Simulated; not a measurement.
# BAs: how strain makes field gradients

```
CELL_PARAMETERS angstrom
0.00000 2.38850 2.38850
2.38850 0.00000 2.38850
2.38850 2.38850 0.00000
ATOMIC_POSITIONS crystal
B 0.00000 0.00000 0.00000
As 0.75000 0.75000 0.75000
```

Atom numbers follow the list: B1, As2.

The cell is COD entry 9008833, as deposited and not checked against the literature; nothing was relaxed.

These are results of an electronic-structure code, DFT, PBE, all-electron PAW with datasets made for the crystal, scalar-relativistic, not measurements.

The runs use a Γ-centred 15×15×15 k mesh, Fermi–Dirac smearing of 0.03 eV, cutoff 260 eV (chosen by the program for this cell), no spin polarisation.

The strain is applied along the Cartesian axes of the cell as listed (γ is the engineering shear, twice εxy = εyz = εzx). Fractional coordinates are held (clamped ions).

The columns are Cartesian components of the electric field gradient at the nuclei, in 10²¹ V/m².

Only quantities that a quadratic follows smoothly over the whole series are listed; rougher ones are left out.

```csv
γ,Vxy at B1,Vxy at As2
-0.0300,-0.16,-1.88
-0.0100,-0.05,-0.61
0.0000,0.00,0.00
0.0100,0.05,0.59
0.0200,0.11,1.17
0.0300,0.16,1.72
```

**Question.** Fit the series and give the gradient–strain slopes.

**Answer.** Least-squares fits y = p0 + p1 x + p2 x² to the rows give Vxy at B1: p1 = 5.33, p2 = -3.1e-14; Vxy at As2: p1 = 60, p2 = -88. The slopes p1 are in 10²¹ V/m² per unit strain, for clamped ions.

**Question.** One run, at γ = -0.0200, is withheld. Predict its row.

**Answer.** The fits give -0.11, -1.24; the run gave -0.11, -1.24.

Run times: 7 timed runs behind this (inputs of 2 atoms) took 15 to 18 s of wall time each (median 16 s), on one thread of Intel Xeon Platinum 8488C (Sapphire Rapids). Launch command: `dft run input.yaml --threads 1 --pin off --max-ram 3072MiB --backend cpu --events-out ev --progress --plain --runs-dir out`. The hosts were shared, so the times are rough. The program was a development build.
